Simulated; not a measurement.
Runs of the program on Ga. It takes space group I4/mmm (No. 139, tetragonal). The conventional cell has a = 2.769 Å, b = 2.769 Å, c = 4.622 Å, α = 90.00°, β = 90.00°, γ = 90.00°. Around Ga (site symmetry 4/mmm) lie 12 Ga at 2.77 to 3.03 Å. This isn't the form of Ga at room conditions, which is orthorhombic.

```tsv
task	level	cutoff (eV)	pressure (GPa)	V0 of scaled cells (Å³/atom)	B0 (GPa)
equation of state	r2SCAN	-	-	17.78	62
band structure	LDA	238	-2.4	-	-
band structure	PBEsol	238	-0.3	-	-
equation of state	PBEsol	-	-	(a)	62
```

Alike in all rows: potentials or basis all-electron LAPW, scalar-relativistic; no spin polarisation; cell as given; k mesh 13 × 13 × 13; smearing fermi-dirac 0.05 eV; basis error allowed 0.001 eV/atom.

**Question.** Fill in the values left out.

**Answer.** (a) 17.64.

Caveats: the cell was scaled at fixed shape and fractional positions, which overstates the stiffness of a crystal with free parameters, most of all of layers and chains (some runs).

Runs at the PBE level aren't shown here.

Wall time of the runs: LDA band structure, 12 s; PBEsol band structure, 12 s; PBEsol equation of state, 75 s; r2SCAN equation of state, 81 s. They ran on one thread of Arm Neoverse V2. Each time covers all that its run computed. The hosts were shared with other jobs. The program was a development build.
